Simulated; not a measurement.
Input and command of a calculation (plane waves; scalar-relativistic PAW potentials unless the input names others):

```yaml
crystal:
  lattice:
    - [4.1798687708, 0.0, 0.0]
    - [0.0, 4.1798687708, 0.0]
    - [0.0, 0.0, 4.1798687708]
  atoms:
    - { symbol: W, position: [0.5, 0.5, 0.0] }
    - { symbol: W, position: [0.0, 0.5, 0.5] }
    - { symbol: W, position: [0.5, 0.0, 0.5] }
    - { symbol: "N", position: [0.5, 0.5, 0.4952151608] }
    - { symbol: "N", position: [0.5, 0.0, 0.0] }
    - { symbol: "N", position: [0.0, 0.5, 0.0] }
    - { symbol: "N", position: [0.0, 0.0, 0.5] }
basis:
  ecutwfc: 420
kpoints:
  mp_grid: { grid: [10, 10, 10] }
hamiltonian:
  xc: pbesol
scf:
  occupations: { method: gaussian, width: 0.15 }
  max_iter: 2
output:
  forces: true
  eigenvalues: true
  stress: true
```

```bash
dft run input.yaml --threads 2 --pin off --max-ram 5120MiB --backend cpu --events-out ev --progress --plain --runs-dir out
```

Abridged log:
```
Pseudopotentials: kind: paw
Pseudopotential: W, paw, valence charge 14, recommended cutoff 420 eV (normal)
Pseudopotential: N, paw, valence charge 5, recommended cutoff 420 eV (normal)
Functional definition: PBEsol
Crystal: 7 atoms, lattice volume = 73.028 Å³
Basis set: ecut = 420 eV, 1365 PW (Γ), exchange–correlation on 60×60×60 points (8 copies of the dense FFT grid, shifted against one another)
Bands: 38, of which v1, the nominal top of the filled ones, is band 31 counted from 1 (30 counted from 0)
Symmetry: 8 space group operations
Space group: P4mm (ITA 99), of the structure as read, at distance tolerance 4.2e-5 Å
k-points: 126 of 1000 (time reversal used)
Initial density: superposition of atomic densities (neutral atoms: chi_scale 0, normalization atom), corrected by the library's trained network
Initial wavefunctions: pseudopotential atomic-orbital guess
Functional: x = pbesol(κ = 0.804, μ = 0.12345679), c = pbesol(β = 0.046)
SCF iter   1: F=—  HF=-32285.274227 eV  |F-HF|=—  |Δ(HF+E_count)|=         —  Δρ=1.80e-2  dr2=2.35e-1  ethr=1.77e-3  ⟨swp⟩=5.7  Hψ=47158  notcnv=0
SCF iter   2: F=—  HF=-32285.267751 eV  |F-HF|=—  |Δ(HF+E_count)|=   6.48e-3  Δρ=1.72e-2  dr2=2.19e-1  ethr=3.78e-4  ⟨swp⟩=5.4  Hψ=34034  notcnv=0
```

Q: What should be changed?

A: The fault is too few SCF iterations (scf.max_iter: not typed → 2, the first being the value of the sound run). Setting it back cures it. The log, from which this was withheld above, says: «Error: did not converge after 2 iterations: dr2 = 2.19e-1 (threshold 1.00e-7), under the density mixer `msr1`, which `scf.mixing.algorithm: auto` chose by the deck's other keys (type `scf.mixing.algorithm: msr1` to keep it); raise `scf.max_iter`, which need not help a stalled SCF, or adjust the mixing (`scf.mixing`) or, under a smearing, its width (`scf.occupations.width` …» The run stopped without converging. A reference run from the same start on usual settings converged with pressure -0.16 GPa, largest force 0.373 eV/Å, no gap on the mesh.

Time: 12 s on 2 threads of Intel(R) Xeon(R) Processor @ 2.70GHz (shared host), peak memory 0.49 GiB.